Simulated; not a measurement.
Tuning gaps by epitaxial strain

Plane-wave DFT, PBEsol, scalar-relativistic PAW potentials, cutoff 420 eV, no spin-orbit coupling; no spin polarisation. Equal strain along a and b of the conventional cell, c and the atoms relaxed; gaps sought over the whole zone.

```csv
crystal,strain: gap (eV)
ZnO (P6_3mc),-6.0 %: 0.588; -4.0 %: 0.633; -2.0 %: 0.672; +0.0 %: 0.704; +2.0 %: 0.723; +4.0 %: 0.731; +6.0 %: 0.748
BP (F-43m),-4.5 %: 0.493; -3.0 %: 0.706; -1.5 %: 0.913; +0.0 %: 1.113; +1.5 %: 0.817; +3.0 %: 0.536; +4.5 %: 0.267
CaS (Fm-3m),-3.0 %: 1.994; -2.0 %: 2.052; -1.0 %: 2.107; +0.0 %: 2.159; +1.0 %: 2.187; +2.0 %: 2.216; +3.0 %: 2.245
SnO₂ (P4_2/mnm),-4.5 %: 1.353; -3.0 %: 1.203; -1.5 %: 1.058; +0.0 %: 0.920; +1.5 %: 0.797; +3.0 %: 0.696; +4.5 %: 0.620
```

What are the slopes on either side of zero strain, and why can they differ?

ZnO (P6_3mc) +16 and +10; BP (F-43m) +133 and -197; CaS (Fm-3m) +52 and +28; SnO₂ (P4_2/mnm) -92 and -82 meV per % (over the first step on the compressive side, then on the tensile side; a positive slope means the gap grows as the plane is stretched). The slope drops from the first side to the second in BP (F-43m), CaS (Fm-3m). The gap is the smallest distance between any valence top and conduction valley, so its slope drops where another pair takes over. In BP (F-43m), CaS (Fm-3m) the shear part of the strain lowers the cubic symmetry and splits a degenerate band edge or a set of equal valleys, and whichever member moves into the gap sets it on each side of zero. Relaxations kept the strained cell's symmetry, so distortions at large strain weren't sought, and coherent films seldom hold more than 2 to 3 %. Splitting by shear is how strain cuts scattering and transport mass in Si and Ge channels; masses under strain weren't computed. The slope of one pair of band edges is as a rule more reliable than the Kohn–Sham gap, while the strain at which pairs cross shifts with the functional.

Cost: about 15 core-minutes for the runs cited, on Arm Neoverse V1, Arm Neoverse V2, Intel Xeon Platinum 8488C (Sapphire Rapids) (shared hosts).